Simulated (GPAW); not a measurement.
The system is GaN.

```
CELL_PARAMETERS angstrom
3.18000 0.00000 0.00000
-1.59000 2.75396 0.00000
0.00000 0.00000 5.16600
ATOMIC_POSITIONS crystal
Ga 0.66667 0.33333 0.50000
Ga 0.33333 0.66667 0.00000
N 0.66667 0.33333 0.87500
N 0.33333 0.66667 0.37500
```

| Property | Result |
| --- | --- |
| Program | GPAW 26.7.0 |
| Task | relaxation of cell and atoms |
| Functional | OLYP |
| Potentials or basis | PAW data sets generated in the run's folder for this functional |
| Cutoff | 800 eV |
| Basis | pw |
| k mesh | 7 × 7 × 4 |
| Occupations | fermi-dirac, width 0.05 eV |
| Spin | no spin polarisation |

At the start: pressure 15.9 GPa; volume 11.31 Å³/atom.

Problem. Where does the relaxation end?

Solution. Over 6 steps the energy falls by 44.4 meV/atom and the volume is 12.20 Å³/atom (+7.8 %); space group P6_3mc (No. 186, to 0.05 Å).

Step by step:
```csv
step,energy change (eV),largest force (eV/Å),pressure (GPa),volume (Å³)
1,0.0000,0.1948,15.91,45.24
2,-0.0531,0.0934,12.98,45.79
3,-0.1730,0.1159,1.59,48.35
4,-0.1766,0.0837,0.27,48.70
5,-0.1775,0.0391,-0.09,48.79
6,-0.1777,0.0046,-0.09,48.79
```

Final structure:
```
Ga N
1.0
     3.26100    0.00000    0.00000
    -1.63050    2.82411    0.00000
     0.00000    0.00000    5.29778
Ga N
2 2
Direct
  0.66667 0.33333 0.49876
  0.33333 0.66667 0.99876
  0.66667 0.33333 0.87624
  0.33333 0.66667 0.37622
```

Caveat: the data sets keep Ga 3d, Li 1s and Be 1s frozen, and some such compounds lay over 1.5 % in volume off other programs; the real-space grid changes only in steps as the cell moves.

Timing: the OLYP cell relaxation behind this (4 atoms in its input) took 73 s of wall time on one thread of AMD EPYC 9R14 (Zen 4). The host was shared with other jobs, which can slow a run.
